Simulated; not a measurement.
**Property card for Ni3Ge**

All numbers below come from DFT PBE, scalar-relativistic, plane waves, PAW.

Settings: cutoff 420 eV, Γ-centred mesh 12×12×12 on the computed 4-atom cell, Gaussian smearing of 0.10 eV; no spin polarisation.

The structure is relaxed at this level of theory with its symmetry kept. Whether it is the stable form of this composition wasn't checked.

```
Ni Ge
1.0
     3.57792    0.00000    0.00000
     0.00000    3.57792    0.00000
     0.00000    0.00000    3.57792
Ni Ge
3 1
Direct
  0.50000 0.00000 0.50000
  0.00000 0.50000 0.50000
  0.50000 0.50000 0.00000
  0.00000 0.00000 0.00000
```

* Space group: Pm-3m (No. 221)
* Volume per atom: 11.45 Å³
* Formation energy from the elements' standard states (uncorrected): -0.285 eV/atom
* Kohn–Sham band gap: none (metal)
* Density of states at the Fermi level: 2.77 states/eV per cell
* Löwdin character within 0.5 eV of the Fermi level: Ni 3d 92 %
* Bulk modulus: 190 GPa
* Its pressure derivative: 4.9
* Bader charges (e): Ni (3 in the cell) -0.08, Ge (1 in the cell) 0.24

A ferromagnetic start lost its moments in a first run, so spin was left out; other magnetic orders weren't tried.

Timing: 11 of the runs behind this took 1.4 to 55 s of wall time each (median 9.3 s), on one thread of Arm Neoverse V1 (where recorded). Of these: PBE single point (8 runs), 7.2 to 55 s each; PBE cell relaxation, 36 s. The times give a sense of scale, and aren't a controlled comparison. Some hosts were shared with other jobs. The program was a development build.
